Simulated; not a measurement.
The cell is COD entry 1538962, as deposited and not checked against the literature; nothing was relaxed. The listed cell was then made from it by scaling, straining or moving an atom.

An input for HgSe: DFT, PBE, all-electron LAPW, scalar-relativistic.

```yaml
crystal:
  lattice:
    - [0.0, 3.15744, 3.036]
    - [3.15744, 0.0, 3.036]
    - [3.15744, 3.15744, 0.0]
  atoms:
    - { symbol: Hg, position: [0.0, 0.0, 0.0] }
    - { symbol: Se, position: [0.75, 0.75, 0.75] }
kpoints:
  mp_grid: { grid: [8, 8, 8] }
scf:
  occupations: { method: fermi_dirac, width: 0.01 }
hamiltonian:
  xc: pbe
  pseudopotentials: { kind: all_electron, lapw: { basis_error: 0.0005 } }
output:
  forces: true
  stress: true
  eigenvalues: true
```

Set-up and iterations as logged by the program (the results part is left out, to be predicted):

```
LAPW: plane waves up to 8.596 Å⁻¹, error target 5.0e-4 eV per atom; small_component_spin mean_spin; Se in spheres of 1.290 Å, 24 of its electrons in bands, Dirac shells []; Hg in spheres of 1.410 Å, 44 of its electrons in bands, Dirac shells []
Engine: dft
Pseudopotentials: kind: all_electron
Pseudopotential: Hg, LAPW, valence charge 44, Koelling and Harmon's equation, gaussian nucleus
Pseudopotential: Se, LAPW, valence charge 24, Koelling and Harmon's equation, gaussian nucleus
Functional definition: PBE
  parameter kappa = 0.804
  parameter beta = 0.06672455060314922
  exchange = pbe_x(kappa = kappa, mu = beta*pi^2/3)
  correlation = pbe_c(beta = beta)
Crystal: 2 atoms, lattice volume = 60.534 Å³
Basis set: ecut = 281.5125136450695 eV, 629 PW (Γ), FFT grids on a1, a2, −a2+a3, exchange–correlation at level 2
Bands: 41, of which v1, the nominal top of the filled ones, is band 34 counted from 1 (33 counted from 0)
Symmetry: 8 space group operations
Space group: I-4m2 (ITA 119), of the structure as read, at distance tolerance 3.9e-5 Å
k-points: 59 of 512 (time reversal used)
Non-local potential: Hg, projectors of the file, none
Non-local potential: Se, projectors of the file, none
Initial density: superposition of atomic densities (chi_scale 0.1, normalization cell, long waves kept (reshape's long-wave potential 0.00 eV rms))
Initial wavefunctions: plane waves of lowest kinetic energy (no species holds an atomic orbital)
Functional: x = pbe(κ = 0.804, μ = 0.2195149727645171), c = pbe(β = 0.06672455060314922)
iter 1 solved again at ethr=1.12e-3 eV; its pass at ethr=1.00e-1 eV (dr2=7.59e-1 eV) is discarded
SCF iter   1: F=—  HF=-599956.249007 eV  |F-HF|=—  |Δ(HF+E_count)|=         —  Δρ=2.44e-2  dr2=7.59e-1  ethr=1.12e-3  ⟨swp⟩=2.1  Hψ=14927  notcnv=0
iter 2 solved again at ethr=5.15e-5 eV; its pass at ethr=1.12e-3 eV (dr2=3.50e-2 eV) is discarded
SCF iter   2: F=—  HF=-599955.990976 eV  |F-HF|=—  |Δ(HF+E_count)|=   2.58e-1  Δρ=7.05e-3  dr2=3.50e-2  ethr=5.15e-5  ⟨swp⟩=2.0  Hψ=12760  notcnv=0  defer=1
SCF iter   3: F=—  HF=-599955.941797 eV  |F-HF|=—  |Δ(HF+E_count)|=   4.92e-2  Δρ=3.89e-3  dr2=8.54e-3  ethr=5.15e-5  ⟨swp⟩=3.0  Hψ=7613  notcnv=0
SCF iter   4: F=—  HF=-599955.941690 eV  |F-HF|=—  |Δ(HF+E_count)|=         —  Δρ=1.05e-3  dr2=5.26e-4  ethr=1.26e-5  ⟨swp⟩=2.0  Hψ=7434  notcnv=0
the basis was enlarged: its passes take 139.3 KiB over the memory plan, 1 of 1 planned eigensolver slots
SCF iter   5: F=—  HF=-599955.941733 eV  |F-HF|=—  |Δ(HF+E_count)|=   4.27e-5  Δρ=1.43e-4  dr2=7.10e-6  ethr=7.74e-7  ⟨swp⟩=2.0  Hψ=7134  notcnv=0
SCF iter   6: F=—  HF=-599955.941740 eV  |F-HF|=—  |Δ(HF+E_count)|=   6.37e-6  Δρ=3.76e-5  dr2=7.26e-7  ethr=1.04e-8  ⟨swp⟩=3.0  Hψ=7166  notcnv=0
SCF iter   7: F=-599955.941741 eV  HF=-599955.941741 eV  |F-HF|=7.30e-8  |Δ(HF+E_count)|=   1.19e-6  Δρ=7.42e-6  dr2=2.15e-8  ethr=1.07e-9  ⟨swp⟩=3.0  Hψ=7381  notcnv=0
```

Problem. What pressure will this run report?

Solution. 0.55 GPa (positive in compression).

Cost: the run behind this (2 atoms in its input) took 27 s of wall time on one thread (processor not recorded). The program was a development build.
